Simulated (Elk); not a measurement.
Changing the Hamiltonian for CdS

```
CELL_PARAMETERS angstrom
0.00000 2.75324 2.75324
2.75324 0.00000 2.75324
2.75324 2.75324 0.00000
ATOMIC_POSITIONS crystal
Cd 0.00000 0.00000 0.00000
S 0.50000 0.50000 0.50000
```

Atom numbers follow the list: Cd1, S2.

The cell is the one relaxed in the Materials Project (mp-370), not relaxed further here; entries there can be hypothetical.

These are results of Elk 11.2.3 with local patches, DFT, PBE, all-electron APW+lo, Dirac cores, scalar-relativistic bands, not measurements.

Sampling and basis: a Γ-centred 8×8×8 k mesh, Fermi–Dirac smearing of 0.0136 eV, R·Kmax = 8 on the mean sphere radius, lmax = 10, no spin polarisation; local orbitals for empty d or f shells were added to the species files; no run of a second program bears this one out, and levels, gaps and moments can depend on Elk's basis and start.

Sphere radii are held at Cd 2.59, S 2.20 bohr in all runs.

```csv
run,gap on the k mesh (eV),sphere charge Cd1 (e),sphere charge S2 (e)
base (PBE),0.26,46.487,14.502
spin-orbit coupling on,0.25,46.487,14.502
TB-mBJ exchange potential,?,46.389,?
```

What belongs in the row "TB-mBJ exchange potential", column "gap on the k mesh (eV)"?

1.71.

What belongs in the row "TB-mBJ exchange potential", column "sphere charge S2 (e)"?

14.657.

TB-mBJ is a potential without an energy functional, made for band gaps.

Cost: 3 timed runs behind this (inputs of 2 atoms) needed 62 s to 1.8 min of wall time each, on one thread of Arm Neoverse N1. Launch command: `OMP_NUM_THREADS=1 elk`. The hosts were shared with other jobs.
